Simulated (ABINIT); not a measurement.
# TiSe2 (P-3m1) in ABINIT: equation of state

How stiff is TiSe2 in PBE, and what volume does it want? The cell is scaled to several volumes.

The COD entry that gives the cell may itself be a prediction, so a difference from it is no test against experiment.

Program: ABINIT 10.8.3 (patched build). These are calculated values, not measurements. Logs are shortened: lines on timing, memory, paths and dates and some standing lists are left out, and cuts for length are marked. The log counts tension as positive stress, the text compression.

**1. The crystal as given**

The structure is trigonal, space group P-3m1 (No. 164). The conventional cell has a = 3.536 Å, b = 3.536 Å, c = 6.004 Å, α = 90.00°, β = 90.00°, γ = 120.00°. Se (site symmetry 3m) has 3 Ti at 2.55 Å as nearest neighbours. Around Ti (site symmetry -3m) lie 6 Se at 2.55 Å.

**2. Equation of state, PBE**

Input file run.abi:

```
ndtset 7
getwfk -1
scalecart1 3*0.9795861087
scalecart2 3*0.9864848297
scalecart3 3*0.9932883884
scalecart4 3*1.0000000000
scalecart5 3*1.0066227096
scalecart6 3*1.0131594038
scalecart7 3*1.0196128224

pp_dirpath "./"
pseudos "Se.GGA_PBE-JTH.xml, Ti.GGA_PBE-JTH.xml"

acell 3.536 3.536 6.004 Angstrom
rprim
     1.0000000000     0.0000000000     0.0000000000
    -0.5000000000     0.8660254038     0.0000000000
     0.0000000000     0.0000000000     1.0000000000
ntypat 2
znucl 34 22
natom 3
typat 1 1 2
xred
     0.6666666667     0.3333333333     0.7448000000
     0.3333333333     0.6666666667     0.2552000000
     0.0000000000     0.0000000000     0.0000000000

ecut 15.0
pawecutdg 30.0

kptopt 1
ngkpt 9 9 5
nshiftk 1
shiftk 0.0 0.0 0.0

ixc 11

nband 16
occopt 3
tsmear 0.05 eV

nstep 100
tolvrs 1.0e-9

iomode 3
prtwf 1
prtden 0
prteig 0
prtebands 0
enunit 1
```

Potentials or basis: JTH PAW PBE v2.0.

Command:

```sh
$ abinit run.abi > log 2>&1
```

run.abo:

```text
.Version 10.8.3 of ABINIT
 DATASET    1 : space group P-3 m 1 (#164); Bravais hP (primitive hexag.)
================================================================================
 Values of the parameters that define the memory need for DATASET  1.
     intxc =       0    ionmov =       0      iscf =      17    lmnmax =      18
     lnmax =       6     mgfft =      40  mpssoang =       3    mqgrid =    3001
     natom =       3  nloc_mem =       2    nspden =       1   nspinor =       1
    nsppol =       1      nsym =      12    n1xccc =       1    ntypat =       2
    occopt =       3   xclevel =       2
       mpw =        1166          nfft =       23040          nkpt =          50
 PAW method is used; the additional fine FFT grid is defined by:
   mgfftf=        60    nfftf =     77760
================================================================================
================================================================================
[... 71 lines left out ...]
 DATASET    7 : space group P-3 m 1 (#164); Bravais hP (primitive hexag.)
================================================================================
 Values of the parameters that define the memory need for DATASET  7.
     intxc =       0    ionmov =       0      iscf =      17    lmnmax =      18
     lnmax =       6     mgfft =      45  mpssoang =       3    mqgrid =    3001
     natom =       3  nloc_mem =       2    nspden =       1   nspinor =       1
    nsppol =       1      nsym =      12    n1xccc =       1    ntypat =       2
    occopt =       3   xclevel =       2
       mpw =        1311          nfft =       25920          nkpt =          50
 PAW method is used; the additional fine FFT grid is defined by:
   mgfftf=        60    nfftf =     77760
================================================================================
================================================================================

--------------------------------------------------------------------------------
------------- Echo of variables that govern the present computation ------------
--------------------------------------------------------------------------------
 -outvars: echo values of preprocessed input variables --------
            acell      6.6820715812E+00  6.6820715812E+00  1.1345915660E+01 Bohr
              amu      7.89600000E+01  4.78800000E+01
             ecut      1.50000000E+01 Hartree
           enunit           1
           getwfk          -1
              ixc          11
           jdtset        1    2    3    4    5    6    7
         kptrlatt        9    0    0      0    9    0      0    0    5
          kptrlen1     5.55715069E+01
          kptrlen2     5.59628684E+01
          kptrlen3     5.63488314E+01
          kptrlen4     5.67295783E+01
          kptrlen5     5.71052818E+01
          kptrlen6     5.74761057E+01
          kptrlen7     5.78422054E+01
            natom           3
            nband          16
           ndtset           7
            ngfft1         24      24      40
            ngfft2         24      24      40
            ngfft3         24      24      40
            ngfft4         24      24      40
            ngfft5         24      24      40
            ngfft6         24      24      45
            ngfft7         24      24      45
          ngfftdg          36      36      60
             nkpt          50
            nstep         100
             nsym          12
           ntypat           2
           occopt           3
        pawecutdg      3.00000000E+01 Hartree
         pawxcdev           0
           prtden           0
        prtebands           0
           prteig           0
            rprim1     9.7958610870E-01  0.0000000000E+00  0.0000000000E+00
                      -4.8979305435E-01  8.4834645534E-01  0.0000000000E+00
                       0.0000000000E+00  0.0000000000E+00  9.7958610870E-01
            rprim2     9.8648482970E-01  0.0000000000E+00  0.0000000000E+00
                      -4.9324241485E-01  8.5432092298E-01  0.0000000000E+00
                       0.0000000000E+00  0.0000000000E+00  9.8648482970E-01
            rprim3     9.9328838840E-01  0.0000000000E+00  0.0000000000E+00
                      -4.9664419420E-01  8.6021297765E-01  0.0000000000E+00
                       0.0000000000E+00  0.0000000000E+00  9.9328838840E-01
            rprim4     1.0000000000E+00  0.0000000000E+00  0.0000000000E+00
                      -5.0000000000E-01  8.6602540380E-01  0.0000000000E+00
                       0.0000000000E+00  0.0000000000E+00  1.0000000000E+00
            rprim5     1.0066227096E+00  0.0000000000E+00  0.0000000000E+00
                      -5.0331135480E-01  8.7176083856E-01  0.0000000000E+00
                       0.0000000000E+00  0.0000000000E+00  1.0066227096E+00
            rprim6     1.0131594038E+00  0.0000000000E+00  0.0000000000E+00
                      -5.0657970190E-01  8.7742178179E-01  0.0000000000E+00
                       0.0000000000E+00  0.0000000000E+00  1.0131594038E+00
            rprim7     1.0196128224E+00  0.0000000000E+00  0.0000000000E+00
                      -5.0980641120E-01  8.8301060624E-01  0.0000000000E+00
                       0.0000000000E+00  0.0000000000E+00  1.0196128224E+00
          spgroup         164
           tolvrs      1.00000000E-09
           tsmear      1.83746611E-03 Hartree
            typat      1  1  2
           useylm           1
           xangst1     1.7319082402E+00  9.9991768870E-01  4.3804927855E+00
                      -3.7742933256E-16  1.9998353774E+00  1.5009422111E+00
                       0.0000000000E+00  0.0000000000E+00  0.0000000000E+00
           xangst2     1.7441051789E+00  1.0069595946E+00  4.4113423426E+00
                      -4.5621467307E-16  2.0139191891E+00  1.5115125750E+00
                       0.0000000000E+00  0.0000000000E+00  0.0000000000E+00
           xangst3     1.7561338707E+00  1.0139043630E+00  4.4417663548E+00
                       9.1677917615E-17  2.0278087260E+00  1.5219371291E+00
                       0.0000000000E+00  0.0000000000E+00  0.0000000000E+00
           xangst4     1.7680000000E+00  1.0207552759E+00  4.4717792000E+00
                      -4.5709895909E-16  2.0415105519E+00  1.5322208000E+00
                       0.0000000000E+00  0.0000000000E+00  0.0000000000E+00
           xangst5     1.7797089506E+00  1.0275154417E+00  4.5013944950E+00
                      -3.0086435110E-16  2.0550308834E+00  1.5423682534E+00
                       0.0000000000E+00  0.0000000000E+00  0.0000000000E+00
           xangst6     1.7912658259E+00  1.0341878068E+00  4.5306251482E+00
                      -3.0129204141E-16  2.0683756136E+00  1.5523839122E+00
[... 10 lines left out ...]
            xcart3     3.3186120560E+00  1.9160015639E+00  8.3937219259E+00
                       1.7324615609E-16  3.8320031278E+00  2.8760443549E+00
                       0.0000000000E+00  0.0000000000E+00  0.0000000000E+00
            xcart4     3.3410357906E+00  1.9289479131E+00  8.4504379835E+00
                      -8.6379184511E-16  3.8578958262E+00  2.8954776764E+00
                       0.0000000000E+00  0.0000000000E+00  0.0000000000E+00
            xcart5     3.3631625004E+00  1.9417227750E+00  8.5064027803E+00
                      -5.6855122463E-16  3.8834455499E+00  2.9146535842E+00
                       0.0000000000E+00  0.0000000000E+00  0.0000000000E+00
            xcart6     3.3850018297E+00  1.9543317176E+00  8.5616407092E+00
                      -5.6935944217E-16  3.9086634352E+00  2.9335804364E+00
                       0.0000000000E+00  0.0000000000E+00  0.0000000000E+00
            xcart7     3.4065629322E+00  1.9667800260E+00  8.6161749229E+00
                      -5.7015736326E-16  3.9335600519E+00  2.9522661659E+00
                       0.0000000000E+00  0.0000000000E+00  0.0000000000E+00
             xred      6.6666666667E-01  3.3333333333E-01  7.4480000000E-01
                       3.3333333333E-01  6.6666666667E-01  2.5520000000E-01
                       0.0000000000E+00  0.0000000000E+00  0.0000000000E+00
            znucl       34.00000   22.00000

================================================================================

 chkinp: Checking input parameters for consistency, jdtset=   1.

 chkinp: Checking input parameters for consistency, jdtset=   2.
[... 40 lines left out ...]
 getcut: wavevector=  0.0000  0.0000  0.0000  ngfft=  36  36  60
         ecut(hartree)=     30.000   => boxcut(ratio)=   2.18949

--- Pseudopotential description ------------------------------------------------
- pspini: atom type   1  psp file is ./Se.GGA_PBE-JTH.xml
 Pseudopotential format is: paw10
 basis_size (lnmax)=  4 (lmn_size=  8), orbitals=   0   0   1   1
 Spheres core radius: rc_sph= 2.21132333
 Shapefunction is BESSEL type: shapef(r,l)=aa(1,l)*jl(q(1,l)*r)+aa(2,l)*jl(q(2,l)*r)
 Radius for shape functions =  2.00656599
 Compensation charge density is not taken into account in XC energy/potential

- pspini: atom type   2  psp file is ./Ti.GGA_PBE-JTH.xml
 Pseudopotential format is: paw10
 basis_size (lnmax)=  6 (lmn_size= 18), orbitals=   0   0   1   1   2   2
 Spheres core radius: rc_sph= 2.30802695
 Shapefunction is BESSEL type: shapef(r,l)=aa(1,l)*jl(q(1,l)*r)+aa(2,l)*jl(q(2,l)*r)
 Radius for shape functions =  2.01037111
 Compensation charge density is not taken into account in XC energy/potential

   2.10923524E+03                                ecore*ucvol(ha*bohr**3)
--------------------------------------------------------------------------------

[... 1291 lines left out ...]
-Cartesian components of stress tensor (GPa)         [Pressure= -2.9447E+00 GPa]
- sigma(1 1)=  3.30318000E+00  sigma(3 2)=  0.00000000E+00
- sigma(2 2)=  3.30317999E+00  sigma(3 1)=  0.00000000E+00
- sigma(3 3)=  2.22776133E+00  sigma(2 1)=  0.00000000E+00

== END DATASET(S) ==============================================================
================================================================================

 -outvars: echo values of variables after computation  --------
            acell      6.6820715812E+00  6.6820715812E+00  1.1345915660E+01 Bohr
           etotal1    -7.7926064848E+01
           etotal2    -7.7927982077E+01
           etotal3    -7.7929278605E+01
           etotal4    -7.7929998918E+01
           etotal5    -7.7930207796E+01
           etotal6    -7.7929954685E+01
           etotal7    -7.7929281892E+01
            fcart1     1.6454526344E-28 -2.5333400570E-28 -1.4797600802E-02
                      -1.6454526344E-28  3.1666750713E-28  1.4797600802E-02
                      -0.0000000000E+00 -6.3333501426E-29 -0.0000000000E+00
            fcart2     2.7232426603E-29 -3.9306622074E-28 -1.0048864446E-02
                      -2.1785941282E-28  2.2011708361E-28  1.0048864446E-02
                       1.9062698622E-28  1.7294913713E-28 -0.0000000000E+00
            fcart3     2.7045897278E-29  1.5614956073E-29 -5.7044706149E-03
                       2.7045897278E-29  1.5614956073E-29  5.7044706149E-03
                      -5.4091794555E-29 -3.1229912147E-29 -0.0000000000E+00
            fcart4    -1.6118625432E-28 -2.4816247285E-28 -1.6250585475E-03
[... 52 lines left out ...]
           xangst3     1.7561338707E+00  1.0139043630E+00  4.4417663548E+00
                       9.1677917615E-17  2.0278087260E+00  1.5219371291E+00
                       0.0000000000E+00  0.0000000000E+00  0.0000000000E+00
           xangst4     1.7680000000E+00  1.0207552759E+00  4.4717792000E+00
                      -4.5709895909E-16  2.0415105519E+00  1.5322208000E+00
                       0.0000000000E+00  0.0000000000E+00  0.0000000000E+00
           xangst5     1.7797089506E+00  1.0275154417E+00  4.5013944950E+00
                      -3.0086435110E-16  2.0550308834E+00  1.5423682534E+00
                       0.0000000000E+00  0.0000000000E+00  0.0000000000E+00
           xangst6     1.7912658259E+00  1.0341878068E+00  4.5306251482E+00
                      -3.0129204141E-16  2.0683756136E+00  1.5523839122E+00
                       0.0000000000E+00  0.0000000000E+00  0.0000000000E+00
           xangst7     1.8026754700E+00  1.0407751679E+00  4.5594834113E+00
                      -3.0171428306E-16  2.0815503358E+00  1.5622719744E+00
                       0.0000000000E+00  0.0000000000E+00  0.0000000000E+00
             xred      6.6666666667E-01  3.3333333333E-01  7.4480000000E-01
                       3.3333333333E-01  6.6666666667E-01  2.5520000000E-01
                       0.0000000000E+00  0.0000000000E+00  0.0000000000E+00
 Calculation completed.
```

It took 3.1 min on 1 thread of Arm Neoverse V2, shared host; peak memory 0.16 GiB.

What came out:

```
Equilibrium volume                        : 22.08 Å³/atom
Bulk modulus at fixed shape and positions : 80 GPa
Pressure derivative of the bulk modulus   : 4.2
```

Energy against volume, from the lowest point:
```
volume (Å³/atom)  energy (meV/atom)
          20.371              37.58
          20.804              20.19
          21.237               8.43
          21.671               1.89
          22.104               0.00
          22.538               2.30
          22.971               8.40
```

Caveat: pressures at fixed basis lie under the slope of the energies; the cell was scaled at fixed shape and fractional positions, which overstates the stiffness of a crystal with free parameters, most of all of layers and chains; this functional lacks dispersion, which binds the layers, so the pressure and a relaxed spacing across them are unreliable.
